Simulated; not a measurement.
# TeRh: single point with PBE

The system is TeRh.

```
Te Rh
1.0
     3.99000    0.00000    0.00000
    -1.99500    3.45544    0.00000
     0.00000    0.00000    5.66000
Te Rh
2 2
Direct
  0.67309 0.33219 0.74901
  0.32875 0.65801 0.25409
  0.00182 0.00024 0.49511
  0.99266 0.98475 0.99777
```

The cell isn't the ideal one: atoms moved at random, drawn with an rms of 0.05 Å.

```json
{
 "Program": "unnamed code",
 "Task": "single point",
 "Functional": "PBE",
 "Potentials or basis": "built-in PAW",
 "Cutoff": "420 eV (not typed: the program's choice for these potentials)",
 "k mesh": "8 × 8 × 5",
 "Occupations": "fermi-dirac, width 0.05 eV",
 "Spin": "no spin polarisation"
}
```

```
Pressure               : 6.0 GPa
Largest force          : 0.312 eV/Å
Band gap on the k mesh : none (metal or under the smearing width)
```

Forces on the atoms (eV/Å):
```
Te  -0.188 -0.195  0.021
Te   0.089  0.111 -0.277
Rh   0.042 -0.050  0.250
Rh   0.057  0.134  0.006
```

Stress tensor (GPa, compression positive):
```
 5.95 -0.42 -0.03
-0.42  6.96  0.03
-0.03  0.03  5.02
```

Levels at points of the mesh, in eV from the Fermi level:
```
             k point  band 29  band 30  band 31  band 32  band 33  band 34  band 35  band 36  band 37  band 38
  (0.00, 0.00, 0.00)    -1.44    -1.38    -1.01    -0.93     0.38     0.86     2.53     3.00     3.10     4.63
 (0.00, -0.50, 0.00)    -2.28    -2.05    -1.72    -1.35    -1.32    -0.33     1.96     3.20     4.16     4.88
 (-0.50, 0.00, 0.00)    -2.25    -2.06    -1.67    -1.33    -1.32    -0.33     1.92     3.30     4.18     4.84
(-0.50, -0.50, 0.00)    -2.27    -2.05    -1.70    -1.34    -1.32    -0.33     1.96     3.22     4.17     4.85
```

It took 19 s on 2 threads of Intel(R) Xeon(R) Processor @ 2.70GHz (shared host), peak memory 0.63 GiB.

Spin-orbit coupling is left out, which matters for the levels of Te.
